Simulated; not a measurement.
# Ta2O5: pressure against volume

Reference cell: a structure deposited in the COD, its atoms then relaxed with PBE in this cell.

Space group Pccm (No. 49); a = 3.6770, b = 6.2170, c = 7.7940 Å.

| site | Wyckoff | site symmetry | x | y | z |
| --- | --- | --- | --- | --- | --- |
| Ta1 | 2b | ..2/m | 0.5000 | 0.5000 | 0.5000 |
| Ta3 | 2a | ..2/m | 0.0000 | 0.0000 | 0.5000 |
| O5 | 4q | ..m | 0.9986 | 0.6780 | 0.5000 |
| O9 | 2h | 222 | 0.5000 | 0.5000 | 0.7500 |
| O11 | 2d | ..2/m | 0.5000 | 0.0000 | 0.5000 |
| O13 | 2e | 222 | 0.0000 | 0.0000 | 0.7500 |

One atom of each set is listed.

Level of theory: DFT, PBE, plane waves and PAW (field gradients read without the response of the frozen cores, which leaves them typically 4 to 6 % off), scalar-relativistic, 420 eV cutoff, Γ-centred 6×4×3 k-points, Fermi–Dirac smearing 0.02 eV.

The cell is scaled uniformly, and the ions relax again at each size.

```
V/V₀  pressure (GPa)  gap on the k-mesh (eV)
0.95            23.5                    0.42
0.96            20.1                    0.40
1.00             8.3                    0.31
1.04               ?                       ?
1.06            -5.4                    0.19
```

(1) Estimate the row at V/V₀ = 1.04, the equilibrium volume and the bulk modulus.

## Answers

(1) pressure (GPa): -1.3; gap on the k-mesh (eV): 0.23. Worked: a parabola in ln(V/V₀) through the other 4 rows gives -1.4 GPa there. It crosses zero pressure at V/V₀ = 1.034, the equilibrium volume of this functional, where the bulk modulus is B = −dP/d ln V = 230 GPa. The shape of the cell is held, so in this non-cubic crystal both values are those of uniform scaling, and B is an upper bound to the hydrostatic one. The gap falls as the cell grows, by 0.021 eV per per cent of volume.

This high-symmetry form of Ta2O5 is unstable when cold, to bending of the straight metal–oxygen–metal chains of this idealised model. The symmetry of the cell holds that distortion back, wholly or in part, and it would change the field gradients, the more the larger the distortion.

Cost: 5 timed runs behind this (inputs of 14 atoms) needed 33 to 40 s of wall time each (median 33 s), on one thread of Intel Xeon Platinum 8488C (Sapphire Rapids). Launch command: `dft run input.yaml --threads 1 --pin off --max-ram 3072MiB --backend cpu --events-out ev --progress --plain --runs-dir out`. The hosts were shared with other jobs. The program was a development build.
